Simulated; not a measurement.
CuCl2:

```
Cu Cl
1.0
     4.52065    0.00000    0.00000
     0.00000    4.52065    0.00000
     0.00000    0.00000    4.31771
Cu Cl
1 2
Direct
  0.00000 0.00000 0.00000
  0.00000 0.50000 0.00000
  0.50000 0.00000 0.00000
```

Measurements of this composition are mostly on another form, of space group No. 12.

| Property | Result |
| --- | --- |
| Program | unnamed code |
| Task | relaxation of cell and atoms |
| Functional | r2SCAN |
| Potentials or basis | built-in PAW |
| Cutoff | 500 eV (not typed: the program's choice for these potentials) |
| k mesh | 6 × 6 × 6 |
| Occupations | fermi-dirac, width 0.05 eV |
| Spin | no spin polarisation |
| Hubbard terms | Cu d U = 6 eV |

At the start: volume 29.41 Å³/atom.

**Question.** How do energy, volume and symmetry change on relaxing?

**Answer.** It ends after 7 steps and the volume is 26.81 Å³/atom (-8.9 %); space group P4/mmm (No. 123, to 0.05 Å).

The path:
| step | energy change (eV) | largest force (eV/Å) | volume (Å³) |
| --- | --- | --- | --- |
| 1 | 0.0000 | 0.0000 | 88.24 |
| 2 | -0.0013 | 0.0000 | 87.55 |
| 3 | -0.0082 | 0.0000 | 83.19 |
| 4 | -0.0098 | 0.0000 | 78.86 |
| 5 | -0.0103 | 0.0000 | 80.03 |
| 6 | -0.0103 | 0.0000 | 80.43 |
| 7 | -0.0093 | 0.0000 | 80.43 |

Final structure:
```
Cu Cl
1.0
     4.51918    0.00000    0.00000
     0.00000    4.51918    0.00000
     0.00000    0.00000    3.93800
Cu Cl
1 2
Direct
  0.00000 0.00000 0.00000
  0.00000 0.50000 0.00000
  0.50000 0.00000 0.00000
```

Caveat: the plane-wave basis is chosen anew once the cell has moved, so the energies of steps on either side of that aren't comparable; an odd number of electrons without spin polarisation forces a metal; a magnetic or distorted state may lie lower; the run has no spin polarisation; U without spin polarisation on a metal has little footing; the PAW data sets come from PBE, with cores solved anew for the run's functional, which leaves a small shift of forces and pressure.

Run time: the r2SCAN+U cell relaxation behind this (3 atoms in its input) took 57 s on 2 threads of Arm Neoverse V1, with a peak memory of 0.64 GiB. The command was `dft run input.yaml --threads 2 --pin off --max-ram 5632MiB --backend cpu --events-out ev --progress --plain --runs-dir out`. The host was shared, so the time is rough. The program was a development build.
